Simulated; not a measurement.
This is a relaxation of cell and atoms with the program on a 4-atom cell of PtS from a materials database; the level of theory is PBEsol. The input holds the cell as the database lists it.

```yaml
crystal:
  lattice:
    - [3.49446173, 0.0, 0.0]
    - [0.0, 3.49446173, 0.0]
    - [0.0, 0.0, 6.11629389]
  atoms:
    - { symbol: Pt, position: [0.5, 0.0, 0.5] }
    - { symbol: Pt, position: [0.0, 0.5, 0.0] }
    - { symbol: S, position: [0.0, 0.0, 0.75] }
    - { symbol: S, position: [0.0, 0.0, 0.25] }
kpoints:
  mp_grid: { grid: [6, 6, 4] }
hamiltonian:
  xc: pbesol
scf:
  occupations: { method: fermi_dirac, width: 0.03 }
relax:
  f_tol: 0.01
  cell: {}
  max_steps: 120
```

The output follows, shortened, with numbered blanks.
```
Functional definition: PBEsol
Crystal: 4 atoms, lattice volume = 74.688 Å³
Basis set: ecut = 420 eV, 1449 PW (Γ)
Bands: 29, of which v1, the nominal top of the filled ones, is band 24 counted from 1 (23 counted from 0)
[1]
relax step 1: F+E_penalty+E_count = -26539.24597330 eV  P = -2.940 GPa  Ω = 74.688 Å³
--- Relaxed structure (3 steps of the walk, 3 accepted, 1 SCFs on fresh bases) ---
[2]
```

**Question.** Fill in the blanks. They hold the relaxed structure, the symmetry found.

**Answer.**
```
[1]
Symmetry: 16 space group operations
Space group: P42/mmc (ITA 131)
[2]
  F+E_penalty+E_count = -26539.25957232 eV
  cell:  # Å, volume = 73.3395 Å³
    - [3.477846, 0.000000, 0.000000]
    - [0.000000, 3.477846, 0.000000]
    - [0.000000, 0.000000, 6.063412]
  atoms:
    - { symbol: Pt, position: [0.500000, 0.000000, 0.500000] }
    - { symbol: Pt, position: [0.000000, 0.500000, 0.000000] }
    - { symbol: S, position: [0.000000, 0.000000, 0.750000] }
    - { symbol: S, position: [0.000000, 0.000000, 0.250000] }
```
Only the leading digits can be foreseen; the rest is this run's record.

Command: `dft run input.yaml --threads 2 --pin off --max-ram 29491MiB --backend cpu --events-out ev --progress --plain --runs-dir out`. It took 4.3 s on 2 threads of AMD EPYC 7R13 Processor (Zen 3), on a shared host; peak host memory 0.52 GiB.

Spin-unpolarised throughout; all numbers are computed.
